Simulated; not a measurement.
# Polymorphs of NbW

Computed with DFT PBE, scalar-relativistic, plane waves, PAW. Settings: cutoff 420 eV, Γ-centred meshes no coarser than 0.19 Å⁻¹ for metals and 0.3 Å⁻¹ for insulators (2π included), Gaussian smearing.

All energies are static (0 K, no zero-point motion). The comparison covers the computed candidates alone. The k mesh leaves about 4 meV/atom of noise in metals. Spin–orbit coupling is left out. No run is spin-polarised.

```json
{"#": "1", "started from": "database cell", "space group": "Cmmm (No. 65)", "atoms": "2", "V (Å³/atom)": "16.9", "ΔE (meV/atom)": "0", "gap on mesh (eV)": "0.00"}
{"#": "2", "started from": "sites of a reported FeS cell, changed", "space group": "P4/mmm (No. 123)", "atoms": "2", "V (Å³/atom)": "17.4", "ΔE (meV/atom)": "287", "gap on mesh (eV)": "0.00"}
{"#": "3", "started from": "CrB type, changed", "space group": "Cmcm (No. 63)", "atoms": "4", "V (Å³/atom)": "17.8", "ΔE (meV/atom)": "544", "gap on mesh (eV)": "0.00"}
```

The lowest structure: Space group Cmmm (No. 65), orthorhombic, a = 3.228 Å, b = 4.561 Å, c = 4.601 Å. Around Nb lie 4 Nb at 2.79 Å, 4 W at 2.81 Å, 2 Nb at 3.23 Å and 4 W at 3.24 Å; around W lie 4 W at 2.79 Å, 4 Nb at 2.81 Å, 2 W at 3.23 Å and 4 Nb at 3.24 Å. Its energy against the elements is -0.05 eV/atom. Energies over the elements count from the lowest elemental structures computed at the same level, with no empirical corrections.

```xyz
2
Lattice="1.6138 -2.2803 0.0000 1.6138 2.2803 0.0000 0.0000 0.0000 4.6012" Properties=species:S:1:pos:R:3 pbc="T T T"
Nb    0.0000    0.0000    0.0000
W     1.6138    0.0000    2.3006
```

The second: Space group P4/mmm (No. 123), tetragonal, a = 2.698 Å, c = 4.776 Å. Around Nb lie 4 Nb at 2.70 Å and 8 W at 3.06 Å; around W lie 4 W at 2.70 Å and 8 Nb at 3.06 Å.

Timing: 9 of the runs behind this needed 3.5 s to 8.5 min of wall time each (median 73 s), on 1 to 4 threads of Arm Neoverse V1 or Arm Neoverse V2 (where recorded). Launch command of the longest: `dft run input.yaml --threads 1 --pin off --max-ram 2560MiB --backend cpu --events-out ev --progress --plain --runs-dir out`. Some hosts were shared, and the program was a development build.
